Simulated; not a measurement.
# SiC2N4: energies, forces and stress near the listed structure

A set of self-consistent runs on SiC2N4 under moves of single atoms, further strains and shifts, to map its energy surface near the listed cell.

Computed with an electronic-structure code (DFT PBE, scalar-relativistic, plane waves, PAW, unless a step's input says otherwise).

### Step 1. Starting point

Symmetry: Pn-3m, No. 224, cubic system. The conventional cell has a = 6.189 Å, b = 6.189 Å, c = 6.189 Å, α = 90.00°, β = 90.00°, γ = 90.00°. Around Si (site symmetry -43m) lie 4 N at 1.58 Å. C (site symmetry -3m) has 2 N at 1.10 Å as nearest neighbours. N (site symmetry 3m) has 1 C at 1.10 Å as nearest neighbours.

As a file:

```cif
data_structure
_symmetry_space_group_name_H-M 'Pn-3m:1'
_symmetry_Int_Tables_number 224
_cell_length_a 6.1885
_cell_length_b 6.1885
_cell_length_c 6.1885
_cell_angle_alpha 90.000
_cell_angle_beta 90.000
_cell_angle_gamma 90.000
_cell_volume 237.00
loop_
_atom_site_label
_atom_site_type_symbol
_atom_site_symmetry_multiplicity
_atom_site_Wyckoff_symbol
_atom_site_fract_x
_atom_site_fract_y
_atom_site_fract_z
_atom_site_occupancy
Si1 Si 2 a 0.00000 0.00000 0.00000 1
C1 C 4 c 0.75000 0.75000 0.75000 1
N1 N 8 e 0.85300 0.85300 0.85300 1
```

The structure comes from the Crystallography Open Database.

### Step 2. A distortion of lower symmetry

The change: strain xx, yy, zz, yz, xz, xy = +5.4, -1.3, +10.1, -1.3, +0.0, +0.0 %; atoms moved by 0.10 Å root mean square, at most 0.14 Å.

Input file input.yaml:

```yaml
crystal:
  lattice:
    - [6.52032737, 0.0, 0.0]
    - [0.0, 6.10866835, -0.079645995]
    - [0.0, -0.079645995, 6.810877445]
  atoms:
    - { symbol: Si, position: [-0.0100037657, 0.0026991263, 0.0054323528] }
    - { symbol: Si, position: [0.5100037657, 0.5026991263, 0.5054323528] }
    - { symbol: C, position: [0.7371344651, 0.7441660087, 0.7411246688] }
    - { symbol: C, position: [0.7628655349, 0.2441660087, 0.2411246688] }
    - { symbol: C, position: [0.255189504, 0.2312414225, 0.7532634429] }
    - { symbol: C, position: [0.244810496, 0.7312414225, 0.2532634429] }
    - { symbol: "N", position: [0.8497394332, 0.8750255816, 0.8519273592] }
    - { symbol: "N", position: [0.6502605668, 0.3750255816, 0.3519273592] }
    - { symbol: "N", position: [0.1549980088, 0.1430091933, 0.8654815843] }
    - { symbol: "N", position: [0.3450019912, 0.6430091933, 0.3654815843] }
    - { symbol: "N", position: [0.8468006821, 0.1466257058, 0.1430736126] }
    - { symbol: "N", position: [0.6531993179, 0.6466257058, 0.6430736126] }
    - { symbol: "N", position: [0.1341432588, 0.8572329617, 0.1396969795] }
    - { symbol: "N", position: [0.3658567412, 0.3572329617, 0.6396969795] }
basis:
  ecutwfc: 420
kpoints:
  mp_grid: { grid: [4, 4, 4] }
hamiltonian:
  xc: pbe
scf:
  occupations: { method: gaussian, width: 0.02 }
output:
  forces: true
  stress: true
  eigenvalues: true
```

Run with:

```bash
$ dft run input.yaml --threads 2 --pin off --max-ram 2662MiB --backend cpu --events-out ev --progress --plain --runs-dir out
```

What it wrote, cut to the lines that bear on the results:

```text
Warning: RAYON_NUM_THREADS=2 ignored (pool sized by the plan → 2); use --threads N
[...]
Pseudopotentials: kind: paw
Pseudopotential: Si, paw, valence charge 4, recommended cutoff 420 eV (normal), Si.paw
Pseudopotential: C, paw, valence charge 4, recommended cutoff 420 eV (normal), C.paw
Pseudopotential: N, paw, valence charge 5, recommended cutoff 420 eV (normal), N.paw
Functional definition: PBE
[...]
Crystal: 14 atoms, lattice volume = 271.239 Å³
Basis set: ecut = 420 eV, 5299 PW (Γ), exchange–correlation on 90×90×96 points (8 copies of the dense FFT grid, shifted against one another)
Bands: 46, of which v1, the nominal top of the filled ones, is band 32 counted from 1 (31 counted from 0)
Symmetry: 2 space group operations
Space group: Pc (ITA 7), of the structure as read, at distance tolerance 6.5e-5 Å
k-points: 30 of 64 (time reversal used)
[...]
SCF iter   1: F=—  HF=-5343.240647 eV  |F-HF|=—  |Δ(HF+E_count)|=         —  Δρ=5.78e-3  dr2=7.76e-2  ethr=1.77e-3  ⟨swp⟩=8.2  Hψ=7682  notcnv=0  defer=51
[...]
SCF iter   8: F=-5343.231411 eV  HF=-5343.231411 eV  |F-HF|=3.58e-8  |Δ(HF+E_count)|=   1.00e-7  Δρ=5.76e-6  dr2=7.93e-8  ethr=1.56e-10  ⟨swp⟩=11.0  Hψ=6904  notcnv=0
[...]
SCF converged after 8 iterations
Free energy (F): -5343.231411 eV
[...]
E sigma→0 (E₀):  -5343.231411 eV
Fermi energy:    1.840133 eV
[...]
--- Forces (eV/Å), atoms counted from 1 ---
  atom   1  Si     2.93664659    -2.04969573    -2.40327866
  atom   2  Si    -2.93664659    -2.04969573    -2.40327866
  atom   3  C     16.09554076    17.17968489    18.11290392
  atom   4  C    -16.09554076    17.17968489    18.11290392
  atom   5  C      5.91007216     6.57004768    -6.27347864
  atom   6  C     -5.91007216     6.57004768    -6.27347864
  atom   7  N     -5.11159583    -4.85992406    -5.00043643
  atom   8  N      5.11159583    -4.85992406    -5.00043643
[...]
--- Stress (GPa, compression-positive) ---
       14.118369      -0.000000      -0.000000
       -0.000000      13.940945      12.092659
       -0.000000      12.092662      18.624401
  P = ⅓ Tr σ = 15.5612 GPa (155.612 kbar)
--- Band table (eV; the first three rows and the last of 30) ---
[...]
```

Wall time 7.7 s (2 threads of an x86-64 CPU, shared host); peak memory 0.63 GiB.

### Step 3. Changing settings: symmetry.detect false, mp_grid.grid [3, 3, 3]

input.yaml: that of step 2 with these lines changed.

```diff
@@ -20,2 +20,3 @@
     - { symbol: "N", position: [0.3658567412, 0.3572329617, 0.6396969795] }
+  symmetry: { detect: false }
 basis:
@@ -23,3 +24,3 @@
 kpoints:
-  mp_grid: { grid: [4, 4, 4] }
+  mp_grid: { grid: [3, 3, 3] }
 hamiltonian:
@@ -30,3 +31,3 @@
   forces: true
+  eigenvalues: true
   stress: true
-  eigenvalues: true
```

Run with:

```bash
$ dft run input.yaml --threads 2 --pin off --max-ram 2662MiB --backend cpu --events-out ev --progress --plain --runs-dir out
```

What it wrote, cut to the lines that bear on the results:

```text
Warning: RAYON_NUM_THREADS=2 ignored (pool sized by the plan → 2); use --threads N
[...]
Pseudopotentials: kind: paw
Pseudopotential: Si, paw, valence charge 4, recommended cutoff 420 eV (normal), Si.paw
Pseudopotential: C, paw, valence charge 4, recommended cutoff 420 eV (normal), C.paw
Pseudopotential: N, paw, valence charge 5, recommended cutoff 420 eV (normal), N.paw
Functional definition: PBE
[...]
Crystal: 14 atoms, lattice volume = 271.239 Å³
Basis set: ecut = 420 eV, 5299 PW (Γ), exchange–correlation on 90×90×96 points (8 copies of the dense FFT grid, shifted against one another)
Bands: 46, of which v1, the nominal top of the filled ones, is band 32 counted from 1 (31 counted from 0)
Symmetry: 1 space group operations
k-points: 14 of 27 (time reversal used)
[...]
SCF iter   8: F=-5343.231475 eV  HF=-5343.231475 eV  |F-HF|=3.43e-8  |Δ(HF+E_count)|=   1.21e-7  Δρ=5.75e-6  dr2=8.15e-8  ethr=1.56e-10  ⟨swp⟩=10.7  Hψ=3001  notcnv=0
[...]
SCF converged after 8 iterations
Free energy (F): -5343.231475 eV
[...]
E sigma→0 (E₀):  -5343.231475 eV
Fermi energy:    1.840150 eV
[...]
--- Forces (eV/Å), atoms counted from 1 ---
  atom   1  Si     2.93662995    -2.04979147    -2.40334411
  atom   2  Si    -2.93662656    -2.04979137    -2.40334592
  atom   3  C     16.09558801    17.17972790    18.11275990
  atom   4  C    -16.09558949    17.17972938    18.11276100
  atom   5  C      5.91010223     6.56997324    -6.27338007
  atom   6  C     -5.91009638     6.56996741    -6.27337336
  atom   7  N     -5.11171518    -4.85993161    -5.00045115
  atom   8  N      5.11172423    -4.85994212    -5.00046258
[...]
--- Stress (GPa, compression-positive) ---
       14.119200       0.000004       0.000002
        0.000004      13.940779      12.092415
        0.000002      12.092417      18.626602
  P = ⅓ Tr σ = 15.5622 GPa (155.622 kbar)
--- Band table (eV; the first three rows and the last of 14) ---
[...]
```

Wall time 4.1 s (2 threads of an x86-64 CPU, shared host); peak memory 0.53 GiB.

```csv
run,ending,energy change,pressure (GPa),gap (eV),force (eV/Å),cycles,time
step 2,converged,0,15.6,3.74,29.70,8,7.7 s
variant,converged,0.0 meV/atom,15.6,3.74,29.70,8,4.1 s
```

Changing the use of symmetry and k-point mesh leaves the energy as it was (0.0 meV/atom). Cost: 4.1 s against 7.7 s.

### Step 4. A change within a subgroup

The change: strain xx, yy, zz, yz, xz, xy = -5.2, -5.2, +3.8, +0.0, +0.0, +0.0 %; atoms moved by 0.15 Å root mean square, at most 0.19 Å.

Input file input.yaml:

```yaml
crystal:
  lattice:
    - [5.865522185, 0.0, 0.0]
    - [0.0, 5.865522185, 0.0]
    - [0.0, 0.0, 6.422487185]
  atoms:
    - { symbol: Si, position: [0.0, 0.0, 0.0] }
    - { symbol: Si, position: [0.5, 0.5, 0.5] }
    - { symbol: C, position: [0.7464518156, 0.7620309424, 0.757897899] }
    - { symbol: C, position: [0.7620309424, 0.2535481844, 0.242102101] }
    - { symbol: C, position: [0.2535481844, 0.2379690576, 0.757897899] }
    - { symbol: C, position: [0.2379690576, 0.7464518156, 0.242102101] }
    - { symbol: "N", position: [0.8594067635, 0.8578013751, 0.8231443809] }
    - { symbol: "N", position: [0.6379672864, 0.3350886811, 0.374879104] }
    - { symbol: "N", position: [0.1405932365, 0.1421986249, 0.8231443809] }
    - { symbol: "N", position: [0.3620327136, 0.6649113189, 0.374879104] }
    - { symbol: "N", position: [0.8578013751, 0.1405932365, 0.1768556191] }
    - { symbol: "N", position: [0.6649113189, 0.6379672864, 0.625120896] }
    - { symbol: "N", position: [0.1421986249, 0.8594067635, 0.1768556191] }
    - { symbol: "N", position: [0.3350886811, 0.3620327136, 0.625120896] }
basis:
  ecutwfc: 420
kpoints:
  mp_grid: { grid: [4, 4, 4] }
hamiltonian:
  xc: pbe
scf:
  occupations: { method: gaussian, width: 0.02 }
output:
  forces: true
  stress: true
  eigenvalues: true
  populations: true
  write_density: true
  write_potential: true
  elf: true
  volumetric_format: npy
```

Run with:

```bash
$ dft run input.yaml --threads 2 --pin off --max-ram 2662MiB --backend cpu --events-out ev --progress --plain --runs-dir out
```

What it wrote, cut to the lines that bear on the results:

```text
Warning: RAYON_NUM_THREADS=2 ignored (pool sized by the plan → 2); use --threads N
[...]
Pseudopotentials: kind: paw
Pseudopotential: Si, paw, valence charge 4, recommended cutoff 420 eV (normal), Si.paw
Pseudopotential: C, paw, valence charge 4, recommended cutoff 420 eV (normal), C.paw
Pseudopotential: N, paw, valence charge 5, recommended cutoff 420 eV (normal), N.paw
Functional definition: PBE
[...]
Crystal: 14 atoms, lattice volume = 220.962 Å³
Basis set: ecut = 420 eV, 4329 PW (Γ), exchange–correlation on 80×80×90 points (8 copies of the dense FFT grid, shifted against one another)
Bands: 46, of which v1, the nominal top of the filled ones, is band 32 counted from 1 (31 counted from 0)
Symmetry: 4 space group operations
Space group: P-4 (ITA 81), of the structure as read, at distance tolerance 6.0e-5 Å
k-points: 18 of 64 (time reversal used)
[...]
  atom   3  C    -30.59213620   -28.29234467   -23.68212706
  atom   4  C    -28.29234467    30.59213620    23.68212706
  atom   5  C     30.59213620    28.29234467   -23.68212706
  atom   6  C     28.29234467   -30.59213620    23.68212706
  atom   7  N     30.42292189    27.15451286    23.21174047
  atom   8  N      4.60717468    -4.74433790    -5.83649392
[...]
--- Stress (GPa, compression-positive) ---
       82.283688      -0.000026       0.000000
        0.000026      82.283688      -0.000000
        0.000000      -0.000000      47.767319
  P = ⅓ Tr σ = 70.7782 GPa (707.782 kbar)
--- Band table (eV; the first three rows and the last of 18) ---
[...]
--- Löwdin populations: 14 sites ---
  site symbol       q [e]
     0     Si      2.3762
     1     Si      2.3615
     2      C      3.5316
     3      C      3.5316
     4      C      3.5316
     5      C      3.5316
     6      N      5.3797
     7      N      5.6149
     8      N      5.3797
     9      N      5.6149
    10      N      5.3797
    11      N      5.6149
    12      N      5.3797
    13      N      5.6149
  spilling = 0.018085 (of n_electrons = 64.000000)
```

Run time: 5.1 s. Hardware: 2 threads of an x86-64 CPU, shared host; peak memory 0.51 GiB.

Site by site:

```csv
atom,Löwdin electrons
Si1,2.38
Si2,2.36
C3,3.53
C4,3.53
C5,3.53
C6,3.53
N7,5.38
N8,5.61
N9,5.38
N10,5.61
N11,5.38
N12,5.61
N13,5.38
N14,5.61
```

The Löwdin counts miss 1.16 of the 64 electrons, which the atomic orbitals do not span, so they are no charges.

Density in a lattice plane of the grid's cell (edges 5.87 and 6.42 Å, at 0.141 of the third edge), which holds N.

Values in e/Å³, 12 rows by 10 columns:
```
0.53 1.68 1.11 0.23 0.04 0.01 0.00 0.01 0.05 0.14
0.68 3.69 3.96 0.81 0.11 0.02 0.00 0.01 0.03 0.09
0.33 2.15 2.99 0.94 0.17 0.03 0.01 0.01 0.02 0.04
0.06 0.25 0.47 0.38 0.14 0.03 0.01 0.01 0.01 0.01
0.01 0.03 0.07 0.12 0.08 0.03 0.02 0.01 0.01 0.00
0.00 0.01 0.02 0.04 0.03 0.03 0.06 0.05 0.02 0.01
0.01 0.00 0.01 0.01 0.02 0.05 0.14 0.14 0.07 0.03
0.06 0.01 0.01 0.01 0.01 0.06 0.18 0.32 0.43 0.26
0.32 0.04 0.02 0.01 0.01 0.03 0.13 0.69 2.83 2.14
0.66 0.09 0.03 0.01 0.01 0.01 0.07 0.65 3.94 3.66
0.53 0.14 0.05 0.01 0.00 0.00 0.03 0.21 1.12 1.66
0.31 0.35 0.18 0.05 0.01 0.00 0.01 0.04 0.18 0.35
```
Columns run along the first of these edges and rows up along the second, over one cell in 10 and 12 even steps from the bottom left corner. Atoms in the plane (fractional): N at (0.14, 0.82), N at (0.86, 0.18).

ELF in the same plane.

Ten even steps from '0' (0.00) to '9' (0.88):
```
5899865310000000011222
9998787632000000000115
9961489753100000000026
9952599764200000000015
8988998664310000000014
6788876554310000000002
2444444444210000000000
0000123343200000000000
0000012332000012100000
0000012210001344310000
0000000000013565310000
0000000000135664311000
2000000000245554334444
5200000000233334578887
7410000000112235799888
8510000000001136995258
9520000000000136884169
9521000000000025787899
5322110000000013578998
2366542100000001245663
```
Columns run along the first of these edges and rows up along the second, over one cell in 22 and 20 even steps from the bottom left corner. Atoms in the plane (fractional): N at (0.14, 0.82), N at (0.86, 0.18).

Both are smooth fields of the valence electrons: close to the nuclei they are not physical.

The highest ELF values outside the cores: 0.92 on the N–Si line, 0.7 Å from N; 0.90 beside N, off the lines to its neighbours, 0.6 Å from N; 0.88 between the atoms, 0.7 Å from N.

Sizes of the forces (eV/Å): Si1 0.00, Si2 0.00, C3 47.93, C4 47.93, C5 47.93, C6 47.93, N7 46.92, N8 8.82, N9 46.92, N10 8.82, N11 46.92, N12 8.82, N13 46.92, N14 8.82.

### Step 5. One atom moved

The change: atom 9 (N) moved by 0.04 Å.

Input file input.yaml:

```yaml
crystal:
  lattice:
    - [6.1885, 0.0, 0.0]
    - [0.0, 6.1885, 0.0]
    - [0.0, 0.0, 6.1885]
  atoms:
    - { symbol: Si, position: [0.0, 0.0, 0.0] }
    - { symbol: Si, position: [0.5, 0.5, 0.5] }
    - { symbol: C, position: [0.75, 0.75, 0.75] }
    - { symbol: C, position: [0.75, 0.25, 0.25] }
    - { symbol: C, position: [0.25, 0.25, 0.75] }
    - { symbol: C, position: [0.25, 0.75, 0.25] }
    - { symbol: "N", position: [0.853, 0.853, 0.853] }
    - { symbol: "N", position: [0.647, 0.353, 0.353] }
    - { symbol: "N", position: [0.1542715521, 0.147, 0.853] }
    - { symbol: "N", position: [0.353, 0.647, 0.353] }
    - { symbol: "N", position: [0.853, 0.147, 0.147] }
    - { symbol: "N", position: [0.647, 0.647, 0.647] }
    - { symbol: "N", position: [0.147, 0.853, 0.147] }
    - { symbol: "N", position: [0.353, 0.353, 0.647] }
basis:
  ecutwfc: 420
kpoints:
  mp_grid: { grid: [4, 4, 4] }
hamiltonian:
  xc: pbe
scf:
  occupations: { method: gaussian, width: 0.02 }
output:
  forces: true
  stress: true
  eigenvalues: true
  populations: true
```

Run with:

```bash
$ dft run input.yaml --threads 2 --pin off --max-ram 2662MiB --backend cpu --events-out ev --progress --plain --runs-dir out
```

What it wrote, cut to the lines that bear on the results:

```text
Warning: RAYON_NUM_THREADS=2 ignored (pool sized by the plan → 2); use --threads N
[...]
Pseudopotentials: kind: paw
Pseudopotential: Si, paw, valence charge 4, recommended cutoff 420 eV (normal), Si.paw
Pseudopotential: C, paw, valence charge 4, recommended cutoff 420 eV (normal), C.paw
Pseudopotential: N, paw, valence charge 5, recommended cutoff 420 eV (normal), N.paw
Functional definition: PBE
[...]
Crystal: 14 atoms, lattice volume = 237.004 Å³
Basis set: ecut = 420 eV, 4625 PW (Γ), exchange–correlation on 90×90×90 points (8 copies of the dense FFT grid, shifted against one another)
Bands: 46, of which v1, the nominal top of the filled ones, is band 32 counted from 1 (31 counted from 0)
Symmetry: 2 space group operations
Space group: Cm (ITA 8), of the structure as read, at distance tolerance 6.2e-5 Å
k-points: 24 of 64 (time reversal used)
[...]
  atom   3  C     -0.07711702    -0.07031996    -0.09650514
  atom   4  C     -0.07711702     0.09650514     0.07031996
  atom   5  C      2.12890438     2.47484837    -2.47484837
  atom   6  C      0.03994410    -0.03214878     0.03214878
  atom   7  N      5.29383253     5.32250418     5.20044649
  atom   8  N     -5.08431490     5.11791820     5.09578356
[...]
--- Stress (GPa, compression-positive) ---
       43.412017       0.528850      -0.528850
        0.528850      44.082575      -0.922043
       -0.528850      -0.922043      44.082575
  P = ⅓ Tr σ = 43.8591 GPa (438.591 kbar)
--- Band table (eV; the first three rows and the last of 24) ---
[...]
--- Löwdin populations: 14 sites ---
  site symbol       q [e]
     0     Si      2.3551
     1     Si      2.3528
     2      C      3.5215
     3      C      3.5215
     4      C      3.5223
     5      C      3.5226
     6      N      5.5163
     7      N      5.5124
     8      N      5.4938
     9      N      5.5141
    10      N      5.5163
    11      N      5.5124
    12      N      5.5160
    13      N      5.5303
  spilling = 0.017072 (of n_electrons = 64.000000)
```

Wall time 6.9 s (2 threads of an x86-64 CPU, shared host); peak memory 0.58 GiB.

Per atom:

```csv
atom,Löwdin electrons
Si1,2.36
Si2,2.35
C3,3.52
C4,3.52
C5,3.52
C6,3.52
N7,5.52
N8,5.51
N9,5.49
N10,5.51
N11,5.52
N12,5.51
N13,5.52
N14,5.53
```

The Löwdin counts miss 1.09 of the 64 electrons, which the atomic orbitals do not span, so they are no charges.

### Step 6. Results

```
step                            case  energy (meV/atom)  pressure (GPa)  largest force (eV/Å)  gap on the mesh (eV)
            listed cell, run earlier                  0            43.2                  8.96                  4.22
   2  a distortion of lower symmetry              -67.5            15.6                 29.70                  3.74
   4      a change within a subgroup            +1269.5            70.8                 47.93                  2.96
   5                  one atom moved              +21.4            43.9                 14.65                  4.20
```

Energies are counted from the listed cell, with the smearing taken to zero. 

What this shows: The listed cell carries 43.2 GPa and forces up to 8.96 eV/Å at this level, so it is not this functional's equilibrium. Step 2 lies 67.5 meV/atom under the listed cell, so the listed cell is not the lowest arrangement at this level. The costliest is step 4, at 1270 meV/atom. Among the distorted cells of the listed formula and level the largest force, 47.93 eV/Å, comes in step 4, shared by 4 atoms. Among the distorted cells of the listed formula and level the gap runs from 2.96 eV to 4.20 eV. Where forces pass 15 eV/Å atoms stand far too close, the PAW spheres overlap strongly and those numbers are rough.

The gaps are Kohn-Sham values of a semilocal functional, not quasiparticle or optical gaps. Such gaps usually fall short of the measured ones.
